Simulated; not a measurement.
ZnIn2Te4 (I-4) from a database structure was relaxed with 4 functionals, cell and atoms free, the symmetry of the start kept (meshes: PBE 6×6×6, r2SCAN 6×6×6, PBEsol 6×6×6, LDA 6×6×6). (Simulation; spin polarisation is off.)

The r2SCAN result:
```
Zn In Te
1.0
    -3.10098    3.10098    6.24566
     3.10098   -3.10098    6.24566
     3.10098    3.10098   -6.24566
Zn In Te
1 2 4
Direct
  0.00000 0.00000 0.00000
  0.50000 0.50000 0.00000
  0.25000 0.75000 0.50000
  0.39303 0.91435 0.04551
  0.08565 0.13116 0.47868
  0.65248 0.60697 0.52132
  0.86884 0.34752 0.95449
```

The symmetry is I-4 (No. 82, tetragonal); conventional cell a = 6.202 Å, c = 12.491 Å, 34.32 Å³ an atom. Zn has 4 Te at 2.67 Å; In has 4 Te at 2.82 Å; Te has 1 Zn at 2.67 Å and 2 In at 2.82 Å.

Q: Order the functionals by the relaxed volume, smallest first.
A. PBE
B. LDA
C. PBEsol
D. r2SCAN

A: B (31.58 Å³/atom), C (32.77 Å³/atom), D (34.32 Å³/atom), A (35.17 Å³/atom).

Q: How does the cell change with PBE?

A: a = 6.249 Å, c = 12.612 Å; the volume differs by +2.5 % from r2SCAN's. Around Zn lie 4 Te at 2.70 Å; around In lie 4 Te at 2.85 Å (further sites aren't listed).

Q: What lattice does PBEsol give?

A: a = 6.104 Å, c = 12.312 Å; the volume differs by -4.5 % from r2SCAN's. Zn has 4 Te at 2.65 Å; In has 4 Te at 2.81 Å (further sites aren't listed).

Q: Held at the r2SCAN cell, what mean stress do LDA and PBE find, and does its sign point to their own minimum?

A: Yes. LDA -2.31 GPa, and its relaxed volume is -8.0 % from r2SCAN's; PBE +1.23 GPa, and its relaxed volume is +2.5 % from r2SCAN's. Compression counts positive, so a positive stress asks for a larger cell.

Wall time of the runs with 7 atoms in the input: LDA single point, 21 s; PBE band structure, 38 s; PBEsol relaxation, 72 s; LDA relaxation, 85 s; PBE relaxation, 93 s; r2SCAN relaxation, 2.7 min. They ran on 2 threads of AMD EPYC 7R13 (Zen 3). Launch command: `dft run input.yaml --threads 2 --pin off --max-ram 20275MiB --backend cpu --events-out ev --progress --plain --runs-dir out`. Each time covers all that its run computed. The hosts were shared with other jobs. The program was a development build.
